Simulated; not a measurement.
Crystal: MnAu2.

```
CELL_PARAMETERS angstrom
-1.68150 1.68150 4.29600
1.68150 -1.68150 4.29600
1.68150 1.68150 -4.29600
ATOMIC_POSITIONS crystal
Au 0.65000 0.65000 0.00000
Au 0.35000 0.35000 0.00000
Mn 0.00000 0.00000 0.00000
```

- Program: an electronic-structure code
- Task: single point
- Functional: PBEsol
- Potentials or basis: built-in PAW
- Cutoff: 420 eV (not typed: the program's choice for these potentials)
- k mesh: 11 × 11 × 11
- Occupations: fermi-dirac, width 0.05 eV
- Spin: collinear spin, ferromagnetic start
- Starting moments: [0.0, 0.0, 4.0] μB

On this cell: pressure 1.2 GPa; largest force 1.984 eV/Å; net moment 4.00 μB per cell; site moments Au +0.08; Mn +3.79 μB; band gap on the k mesh none (metal or under the smearing width).

The same run follows on a disturbed copy (atoms moved at random, drawn with an rms of 0.05 Å):

```
Au Mn
1.0
    -1.68150    1.68150    4.29600
     1.68150   -1.68150    4.29600
     1.68150    1.68150   -4.29600
Au Mn
2 1
Cartesian
  0.0257 0.0013 5.5936
  -0.0343 0.0002 3.0079
  0.0335 0.0112 -0.0235
```

Problem. What does the disturbed cell give?

Solution. The energy (extrapolated to zero smearing) moves by -0.8 meV/atom; pressure 1.2 GPa; largest force 1.981 eV/Å; net moment 4.00 μB per cell; site moments Au +0.08; Mn +3.77 μB; band gap on the k mesh none (metal or under the smearing width).

Forces in eV/Å, atoms in the order of the input:
```
Au  -0.026  0.032  1.783
Au   0.318  0.045 -1.955
Mn  -0.292 -0.077  0.171
```

Stress tensor (GPa, compression positive):
```
-1.75  0.05  0.02
 0.05 -1.62 -0.02
 0.02 -0.02  6.91
```

Caveats: the PAW data sets come from PBE, with cores solved anew for the run's functional, which leaves a small shift of forces and pressure; forces of over 1 eV/Å show positions far from the minimum, so gaps and moduli don't describe the material at rest (some runs).

Time and hardware: of two timed runs behind this (PBEsol single point; inputs of 3 atoms), the shorter took 22 s of wall time and the longer 3.6 min, on one thread of Intel Xeon at 2.3 GHz. Launch command: `dft run input.yaml --threads 1 --pin off --max-ram 3584MiB --backend cpu --events-out ev --progress --plain --runs-dir out`. The hosts were shared with other jobs. The program was a development build.
